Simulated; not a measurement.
Input of a run:

input.yaml

```yaml
crystal:
  lattice:
    - [4.095, 0.0, 0.0]
    - [0.0, 4.095, 0.0]
    - [0.0, 0.0, 4.095]
  atoms:
    - { symbol: Ga, position: [0.5, 0.5, 0.0] }
    - { symbol: Ga, position: [0.5, 0.0, 0.5] }
    - { symbol: Ga, position: [0.0, 0.5, 0.5] }
    - { symbol: Sc, position: [0.0, 0.0, 0.0] }
hamiltonian:
  xc: pbesol
  pseudopotentials: { kind: paw, source: jth, xc_functional: pbe }
kpoints:
  mp_grid: { grid: [7, 7, 7] }
scf:
  occupations: { method: fermi_dirac, width: 0.05 }
output:
  forces: true
  stress: true
  eigenvalues: true
  write_density: true
  write_potential: true
  elf: true
  volumetric_format: npy
```

Potentials or basis: JTH PAW.

Run with:

```sh
$ dft run input.yaml --threads 2 --pin off --max-ram 5632MiB --backend cpu --events-out ev --progress --plain --runs-dir out
```

Problem. Estimate the pressure.

Solution. -2.5 GPa.

Problem. Estimate the band gap on the k mesh.

Solution. None (metal or under the smearing width).

Timing: the PBEsol single point behind this (4 atoms in its input) needed 43 s on 2 threads of Arm Neoverse V1, with a peak memory of 1.7 GiB. The host was shared with other jobs. The program was a development build.
